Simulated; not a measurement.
# FeCo (Pm-3m): all-electron equation of state in Python

Where is the equilibrium volume of FeCo (Pm-3m) with all electrons, and how stiff is it? Wanted for FeCo (Pm-3m): an all-electron equation of state.

Program: the Python package of the program. Level of theory: DFT PBE, all-electron LAPW. These are calculated values, not measurements.

## 1. The system

The structure is cubic, space group Pm-3m (No. 221). The conventional cell has a = 2.857 Å, b = 2.857 Å, c = 2.857 Å, α = 90.00°, β = 90.00°, γ = 90.00°. Fe (site symmetry m-3m) is surrounded by 8 Co at 2.47 Å. Around Co (site symmetry m-3m) lie 8 Fe at 2.47 Å.

No structure file is read: the coordinates are typed or built in the script.

## 2. The code

feco_eos_lapw.py reads:

```python
"""All-electron equation of state of FeCo."""

from dataclasses import dataclass
import warnings

import dft as az
from ase.eos import EquationOfState
from ase.units import GPa
import numpy as np


@dataclass
class Settings:
    functional: str = "PBE"
    smearing: str = "fermi_dirac"
    smearing_width: float = 0.01
    scf_tol: float = 1e-07
    max_iterations: int = 200
    kgrid: tuple[int, ...] = (8, 8, 8)


cfg = Settings()

vectors0 = np.array([
    [2.857, 0.0, 0.0],
    [0.0, 2.857, 0.0],
    [0.0, 0.0, 2.857],
])
sites = [
    ("Fe", [0.5, 0.5, 0.5], 2.4),
    ("Co", [0.0, 0.0, 0.0], 1.8),
]


def crystal_on(cell):
    crystal = az.Crystal(lattice=az.Lattice.of(cell))
    for symbol, position, moment in sites:
        crystal = crystal.atom(symbol, position, moment=moment or None)
    return crystal

warnings.simplefilter("ignore", az.DeckWarning)

volumes, energies = [], []
for scale in np.linspace(0.92, 1.08, 5):
    cell = vectors0 * scale ** (1 / 3)
    calc = crystal_on(cell).calculation()
    calc = calc.functional(cfg.functional).occupations(cfg.smearing, width=cfg.smearing_width)
    calc = calc.scf(tolerance=cfg.scf_tol, max_iterations=cfg.max_iterations, self_checks="high")
    calc = calc.spin("collinear")
    calc = calc.kpoints(*cfg.kgrid)
    calc = calc.pseudopotentials("all_electron", lapw=True)
    summary = calc.run().report
    volumes.append(abs(np.linalg.det(cell)) / len(sites))
    energies.append(summary["free_energy_ev"] / len(sites))
    print(f"{scale:.3f} {volumes[-1]:9.4f} A^3/atom {energies[-1]:16.5f} eV/atom  (estimated basis error {1000 * summary['lapw_basis_errors']['total_ev_per_atom']:.2f} meV/atom)")
v0, e0, bulk = EquationOfState(volumes, energies, eos="birchmurnaghan").fit()
print(f"V0 = {v0:.4f} A^3/atom, B0 = {bulk / GPa:.1f} GPa")
```

## 3. The calls as engine input

The package turns the script's settings into the engine's input (first run):

```yaml
crystal:
  lattice:
    - [2.7786862765072717, 0.0, 0.0]
    - [0.0, 2.7786862765072717, 0.0]
    - [0.0, 0.0, 2.7786862765072717]
  atoms:
    - { symbol: Fe, position: [0.5, 0.5, 0.5], spin: 2.4 }
    - { symbol: Co, position: [0.0, 0.0, 0.0], spin: 1.8 }
kpoints:
  mp_grid:
    grid: [8, 8, 8]
hamiltonian:
  xc: pbe
  pseudopotentials:
    kind: all_electron
    lapw: {}
magnetization:
  spin_polarized: true
scf:
  max_iter: 200
  self_checks: high
  convergence:
    dr2_threshold: 1.0e-07
  occupations:
    method: fermi_dirac
    width: 0.01
```

## 4. Launch

Launch:

```sh
$ python feco_eos_lapw.py
```

Standard output:

```text
0.920   10.7273 A^3/atom     -36275.87127 eV/atom  (estimated basis error 0.06 meV/atom)
0.960   11.1937 A^3/atom     -36275.90435 eV/atom  (estimated basis error 0.07 meV/atom)
1.000   11.6601 A^3/atom     -36275.91138 eV/atom  (estimated basis error 0.07 meV/atom)
1.040   12.1265 A^3/atom     -36275.89573 eV/atom  (estimated basis error 0.07 meV/atom)
1.080   12.5929 A^3/atom     -36275.86350 eV/atom  (estimated basis error 0.07 meV/atom)
V0 = 11.5537 A^3/atom, B0 = 192.3 GPa
```

Wall time 2.3 min (1 thread of Arm Neoverse V1, shared host); peak memory 0.55 GiB.

## 5. Inputs of later runs

The engine's inputs for some of the other runs:

Run 2, against run 1:

```diff
@@ -3,3 +3,3 @@
-    - [2.7786862765072717, 0.0, 0.0]
-    - [0.0, 2.7786862765072717, 0.0]
-    - [0.0, 0.0, 2.7786862765072717]
+    - [2.8183871585448617, 0.0, 0.0]
+    - [0.0, 2.8183871585448617, 0.0]
+    - [0.0, 0.0, 2.8183871585448617]
```

Run 3, against run 1:

```diff
@@ -3,3 +3,3 @@
-    - [2.7786862765072717, 0.0, 0.0]
-    - [0.0, 2.7786862765072717, 0.0]
-    - [0.0, 0.0, 2.7786862765072717]
+    - [2.857, 0.0, 0.0]
+    - [0.0, 2.857, 0.0]
+    - [0.0, 0.0, 2.857]
```

Run 4, against run 1:

```diff
@@ -3,3 +3,3 @@
-    - [2.7786862765072717, 0.0, 0.0]
-    - [0.0, 2.7786862765072717, 0.0]
-    - [0.0, 0.0, 2.7786862765072717]
+    - [2.8945964167142466, 0.0, 0.0]
+    - [0.0, 2.8945964167142466, 0.0]
+    - [0.0, 0.0, 2.8945964167142466]
```

## 6. Run by run

From the records of these 5 runs:

```csv
run,volume (Å³/atom),energy from run 3 (meV/atom),moment (μB/cell),SCF cycles,CPU time (s)
1,10.727,40.11,4.54,11,28
2,11.194,7.03,4.57,10,27
3,11.660,0.00,4.64,10,27
4,12.126,15.66,4.67,10,27
5,12.593,47.88,4.74,11,29
```

Energies are free energies F = E - TS of the smeared occupations. 

## 7. Outcome

| quantity | value |
| --- | --- |
| runs compared | 5 |
| range of energy | 47.88 meV/atom |
| lowest point, volume (Å³/atom) | 11.660 |
| equilibrium volume (fit) | 11.55 Å³/atom |
| bulk modulus (fit) | 192 GPa |

**Reading.** A third-order Birch-Murnaghan fit through the 5 points has its minimum at 11.55 Å³ an atom, 0.9 % below the typed cell, with a bulk modulus of 192 GPa. From that minimum the energy rises by 40.4 meV an atom on the compressed side and 48.1 meV on the expanded side. Other magnetic orders than the one started from may lie lower. For a metal this k-point mesh is coarse: on a finer one energies can move by several to tens of meV an atom and pressures by half a GPa or more, differences at one mesh by less.
